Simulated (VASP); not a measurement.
Set up this calculation in VASP 6.6.1, as the native input.

| Item | Value |
| --- | --- |
| Task | single point |
| Functional | PBE |
| Potentials or basis | VASP PAW PBE potentials, release 64 (Sr_sv, Fe, O) |
| Cutoff | 520 eV |
| k mesh | 8 × 8 × 8 |
| Occupations | gaussian, width 0.05 eV |
| Spin | collinear spin, typed start |
| Starting moments | [0.0, 3.08, 0.0, 0.0, 0.0] μB |
| Dipole correction | no |
| Further INCAR settings | ALGO = Normal; EDIFF = 1e-07; NBANDS = 30 |

The structure of SrFeO3 lies in POSCAR:

```
SrFeO3
1.0
    3.8496237491      0.0000000000      0.0000000000
    0.0000000000      3.8496237491      0.0000000000
    0.0000000000      0.0000000000      3.8496237491
Sr Fe O
1 1 3
Direct
    0.0000000000      0.0000000000      0.0000000000
    0.5000000000      0.5000000000      0.5000000000
    0.0000000000      0.5000000000      0.5000000000
    0.5000000000      0.0000000000      0.5000000000
    0.5000000000      0.5000000000      0.0000000000
```

The cell is a database's computed one.

The input as run:

INCAR

```
SYSTEM = SrFeO3
ALGO = Normal
EDIFF = 1E-7
ENCUT = 520
GGA = PE
ISIF = 2
ISMEAR = 0
ISPIN = 2
LASPH = .True.
LCHARG = .True.
LELF = .True.
LMAXMIX = 4
LORBIT = 11
LREAL = .False.
LVHAR = .True.
LWAVE = .False.
MAGMOM = 0 3.08 0 0 0
NBANDS = 30
NELM = 150
PREC = Accurate
SIGMA = 0.05
```

KPOINTS

```
k-points
0
Gamma
  8 8 8
  0 0 0
```

Potentials or basis: VASP PAW PBE potentials, release 64 (Sr_sv, Fe, O).

The run is started by

```sh
$ cat potpaw_PBE.64/Sr_sv/POTCAR potpaw_PBE.64/Fe/POTCAR potpaw_PBE.64/O/POTCAR > POTCAR
$ mpirun -np 1 vasp_std > vasp.out
```

Results of the run:

```json
{"Pressure": "0.9 GPa", "Band gap on the k mesh": "none (metal or under the smearing width)", "Net moment": "3.64 μB per cell", "Site moments": "Sr +0.01; Fe +2.96; O +0.16 μB", "Valence electrons inside the program's atomic spheres": "Sr 8.01; Fe 7.10; O 4.99"}
```

Caveat: a cell with one magnetic atom can't hold antiferromagnetic order, which such compounds often take; semilocal functionals often make such compounds metallic where correlation or magnetic order opens a gap, which also shifts bond lengths.

It took 100 s on 1 thread of Intel(R) Xeon(R) Platinum 8559C (Emerald Rapids), on a shared host, peak memory 0.25 GiB.
